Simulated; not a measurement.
## SbTeI single point

input.yaml

```yaml
crystal:
  lattice:
    - [7.57983151, 0.0, 0.0]
    - [1.58934147, 6.98988631, 0.0]
    - [-1.17969013, -1.01703916, 3.93654594]
  atoms:
    - { symbol: Sb, position: [0.75337, 0.51507, 0.1342] }
    - { symbol: Sb, position: [0.24663, 0.48493, 0.8658] }
    - { symbol: Te, position: [0.09445, 0.25352, 0.174] }
    - { symbol: Te, position: [0.90555, 0.74648, 0.826] }
    - { symbol: I, position: [0.63647, 0.20036, 0.4184] }
    - { symbol: I, position: [0.36353, 0.79964, 0.5816] }
kpoints:
  mp_grid: { grid: [3, 3, 5], shift: [0.5, 0.0, 0.0] }
magnetization:
  spin_polarized: false
scf:
  occupations: { method: fermi_dirac, width: 0.0621 }
  lower_state_search: "off"
  max_iter: 200
hamiltonian:
  pseudopotentials: { kind: paw }
  xc: r2scan
basis:
  ecutwfc: 500
  fft_grid_basis: typed
output:
  forces: true
  stress: true
  eigenvalues: true
  bader: true
  populations: true
  elf: true
  write_potential: true
  volumetric_format: npy
  dos:
    e_range: [-12, 8]
    de: 0.05
    projected: { site_lists: { I: [I], Sb: [Sb], Te: [Te] } }
checkpoint:
  read: saved_state
```

The run starts from an earlier solution of this cell. 

Excerpt of what it printed:

```
Pseudopotentials: kind: paw
Pseudopotential: Sb, paw, valence charge 15, recommended cutoff 500 eV (meta_gga), Sb.paw
Pseudopotential: Te, paw, valence charge 16, recommended cutoff 500 eV (meta_gga), Te.paw
Pseudopotential: I, paw, valence charge 17, recommended cutoff 500 eV (meta_gga), I.paw
Functional definition: r2SCAN
  exchange = r2scan_x(k0 = k0, k1 = k1, a1 = a1)
  correlation = r2scan_c
Crystal: 6 atoms, lattice volume = 208.567 Å³
Basis set: ecut = 500 eV, 5295 PW (Γ), exchange–correlation on 240×216×128 points (64 copies of the dense FFT grid, shifted against one another)
Bands: 58, of which v1, the nominal top of the filled ones, is band 48 counted from 1 (47 counted from 0)
Symmetry: 2 space group operations
Space group: P-1 (ITA 2), of the structure as read, at distance tolerance 5.9e-5 Å
k-points: 23 of 45
Initial density: read from a saved state, or passed on in memory by an earlier SCF of this step, an earlier step, the calling program or the single point that the run made first
Functional: x = r2scan, c = r2scan; τ floored in thin density (d = 2e-4 eV/Å³)
SCF iter   1: F=-42045.4564 eV  Δρ=4.53e-4  dr2=5.31e-4  dr2_τ=4.07e-5
SCF iter   2: F=-42045.4566 eV  Δρ=2.51e-4  dr2=1.49e-4  dr2_τ=5.20e-6
SCF iter   3: F=-42045.4566 eV  Δρ=5.39e-5  dr2=1.32e-5  dr2_τ=2.49e-7
SCF iter   4: F=-42045.4566 eV  Δρ=1.94e-5  dr2=8.46e-7  dr2_τ=2.70e-8
SCF iter   5: F=-42045.4566 eV  Δρ=6.05e-6  dr2=1.23e-7  dr2_τ=2.67e-9
SCF iter   6: F=-42045.4566 eV  Δρ=1.39e-6  dr2=8.87e-9  dr2_τ=2.27e-10
Free energy (F): -42045.4566 eV
Harris-Foulkes:  -42045.4566 eV  (|F-HF|=3.83e-9)
Internal energy: -42045.4566 eV  (E = F + TS)
E sigma→0 (E₀):  -42045.4566 eV
Entropy (-TS):    0.0000 eV (-0.004 meV/atom)
Fermi energy:    7.9081 eV
--- Per-component energies (eV) ---
  E_band       = -1722.7539
  E_kinetic    = 1148.3939
  E_local      = -9971.3306  (includes V_loc(G=0)·N_el)
  E_nonlocal   = -78.8294
  E_hartree    = 5242.8508
  E_xc         = -726.0687
  E_vxc        = -706.6334  (∫ρ·V_xc dr)
  E_paw        = -28249.8501  (= ΣΔE_a)
  E_vpaw       = -2643.6070  (= ΣTr[D̂ρ^β])
  E_aug_tail   = -0.0001  (compensation charges beyond the density's cutoff)
  E_vtau       = 43.5507  (kinetic-family band-sum trace: ∫τ·v_τ [+ j·A + Jᵃ·Aᵃ] dr)
  E_ewald      = -9412.3502
  E_core_change = 1.7279  (= ΣΔE_core)
  E_smearing   =  0.0000  (= −TS)
--- Forces (eV/Å), atoms counted from 1 ---
  atom   1  Sb    -0.0372    -0.0372    -0.0219
  atom   2  Sb     0.0372     0.0372     0.0219
  atom   3  Te     0.0103    -0.0246    -0.0100
  atom   4  Te    -0.0103     0.0246     0.0100
  atom   5  I      0.0197     0.0196     0.0097
  atom   6  I     -0.0197    -0.0196    -0.0097
--- Stress (GPa, compression-positive) ---
        1.5554      -0.1409       0.0085
       -0.1409       1.4587       0.0138
        0.0085       0.0138       1.4075
  P = ⅓ Tr σ = 1.4739 GPa (14.739 kbar)
--- Löwdin populations: 6 sites ---
  site symbol       q [e]
     0     Sb     14.5923
     1     Sb     14.5923
     2     Te     15.9738
     3     Te     15.9738
     4      I     17.2928
     5      I     17.2928
  spilling = 0.0029 (of n_electrons = 96.0000)
--- Bader charges: 6 sites ---
  site symbol  charge [e]  shift [e]
     0     Sb      0.7200     0.0000
     1     Sb      0.7199     0.0000
     2     Te     -0.2618     0.0000
     3     Te     -0.2618     0.0000
     4      I     -0.4582     0.0000
     5      I     -0.4582     0.0000
```

Origin: a database entry at a rescaled volume.

The run behind this (6 atoms in its input) needed 63 s (wall time) on one thread (processor not recorded). The program was a development build.
